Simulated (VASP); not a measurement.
# MgTe, self-consistent run: which settings are enough?

MgTe, P3m1 (no. 156), 4 atoms in the cell. PBEsol; PAW potentials Te, Mg (PBE set). VASP 6.6.1. The cell is changed on purpose: last atom moved by 0.05 Å along z, cell strained by -1.0% along z.

Wanted: energy within 2 meV/atom; forces within 0.01 eV/Å.

What the run is for: forces.

POSCAR:
```
MgTe
1.0
    4.5200000000      0.0000000000      0.0000000000
   -2.2600000000      3.9144348251      0.0000000000
    0.0000000000      0.0000000000      7.2567000000
Te Mg
2 2
Direct
    0.6666666700      0.3333333300      0.8850000000
    0.3333333300      0.6666666700      0.3850000000
    0.6666666700      0.3333333300      0.5000000000
    0.3333333300      0.6666666700      0.0068212800
```

The series start from Plane-wave cutoff (eV): 260; k-point mesh: 6 × 6 × 3; Precision mode (PREC): Accurate; Electronic algorithm: ALGO=Normal; Electronic threshold (eV): 1e-6. Each series keeps the choices made before it, and each single choice may use up half of a tolerance.

## Plane-wave cutoff (eV)

| Plane-wave cutoff (eV) | Energy less reference (meV/atom) | Forces, largest deviation (eV/Å) | SCF iterations | Time (s) |
|---|---|---|---|---|
| 160 | 5.6 | 0.000 | 12 | 4.6 |
| 200 | 2.8 | 0.000 | 13 | 6.6 |
| 230 | 1.8 | 0.001 | 13 | 6.7 |
| 260 | 1.2 | 0.000 | 13 | 7.1 |
| 300 | 0.6 | 0.000 | 12 | 8.8 |
| 350 | 0.4 | 0.000 | 12 | 9.9 |
| 420 | 0.2 | 0.000 | 13 | 13 |
| 500 | 0.1 | 0.000 | 13 | 17 |
| 620 (reference) | 0.0 | 0.000 | 13 | 22 |

## k-point mesh

| k-point mesh | Energy less reference (meV/atom) | Forces, largest deviation (eV/Å) | SCF iterations | Time (s) |
|---|---|---|---|---|
| 2 × 2 × 1 | 192.6 | 0.027 | 13 | 3.9 |
| 3 × 3 × 2 | 39.6 | 0.003 | 13 | 5.2 |
| 4 × 4 × 2 | 8.1 | 0.001 | 13 | 5.6 |
| 5 × 5 × 3 | 2.2 | 0.000 | 12 | 6.2 |
| 6 × 6 × 3 | 0.8 | 0.000 | 12 | 8.8 |
| 7 × 7 × 4 | 0.1 | 0.000 | 13 | 12 |
| 9 × 9 × 5 | 0.0 | 0.000 | 13 | 19 |
| 11 × 11 × 6 (reference) | 0.0 | 0.000 | 13 | 29 |

## Precision mode (PREC)

| Precision mode (PREC) | Energy less reference (meV/atom) | Forces, largest deviation (eV/Å) | SCF iterations | Time (s) |
|---|---|---|---|---|
| SingleN | -2.0 | 0.013 | 13 | 4.7 |
| Normal | 0.0 | 0.000 | 12 | 4.6 |
| Accurate (reference) | 0.0 | 0.000 | 12 | 8.8 |

## Electronic algorithm

| Electronic algorithm | Energy less reference (meV/atom) | Forces, largest deviation (eV/Å) | SCF iterations | Time (s) |
|---|---|---|---|---|
| ALGO=Normal | 0.0 | 0.000 | 12 | 4.6 |
| ALGO=Fast | 0.0 | 0.000 | 14 | 5.3 |
| ALGO=VeryFast | 0.0 | 0.000 | 19 | 5.5 |
| ALGO=All ISEARCH=1 | 0.0 | 0.000 | 14 | 7.4 |
| ALGO=All ISEARCH=0 | 0.0 | 0.000 | 14 | 7.6 |
| ALGO=Damped TIME=0.4 | 0.0 | 0.000 | 20 | 7.7 |
| ALGO=Damped TIME=0.1 | 0.0 | 0.000 | 34 | 12 |

## Electronic threshold (eV)

| Electronic threshold (eV) | Energy less reference (meV/atom) | Forces, largest deviation (eV/Å) | SCF iterations | Time (s) |
|---|---|---|---|---|
| 0.001 | 0.0 | 0.001 | 9 | 3.6 |
| 0.0001 | 0.0 | 0.001 | 9 | 3.6 |
| 1e-5 | 0.0 | 0.000 | 11 | 4.4 |
| 1e-6 | 0.0 | 0.000 | 12 | 4.6 |
| 1e-7 | 0.0 | 0.000 | 14 | 5.4 |
| 1e-8 (reference) | 0.0 | 0.000 | 14 | 5.5 |

## Question

The rows run from the loosest to the tightest (no order: electronic algorithm). For each series: choose the loosest value from which every tighter one stays within half of the tolerance; where there is no order, keep the first row unless others stay within half of the tolerance and take at least 30 % less time, and then take the fastest.

## Answer

- Plane-wave cutoff (eV): 300
- k-point mesh: 6 × 6 × 3
- Precision mode (PREC): Normal
- Electronic algorithm: ALGO=Normal
- Electronic threshold (eV): 0.001

## All choices together

| Input | Energy less reference (meV/atom) | Forces, largest deviation (eV/Å) | Time (s) |
|---|---|---|---|
| the program's defaults (naive) | 11.0 | 0.010 | 1.2 |
| chosen settings | 1.5 | 0.001 | 3.6 |
| reference settings throughout | 0.0 | 0.000 | 102 |

The tolerance is met.

## The input

INCAR:
```
ALGO     = Normal         # electronic algorithm
EDIFF    = 0.001          # SCF threshold, eV
EFERMI   = MIDGAP       
ENCUT    = 300            # plane-wave cutoff, eV
GGA      = PS             # functional
GGA_COMPAT= False        
ISIF     = 2              # what is computed and relaxed
ISMEAR   = 0              # smearing method
LASPH    = True           # aspherical terms in the spheres
LCHARG   = False          # write CHGCAR
LREAL    = False          # projectors in reciprocal space
LWAVE    = False          # write WAVECAR
NELM     = 120            # most SCF steps
PREC     = Normal         # precision mode
SIGMA    = 0.03           # smearing width, eV
```

KPOINTS:
```
Automatic mesh
0
Gamma
  6 6 3
  0 0 0
```

Commands:
```
cat potpaw_PBE.64/Te/POTCAR potpaw_PBE.64/Mg/POTCAR > POTCAR
mpirun -np 1 vasp_std > vasp.out
```

The chosen input took VASP 6.6.1 3.6 s on 1 core (AMD EPYC 9R45 (Zen 5)), a shared host.
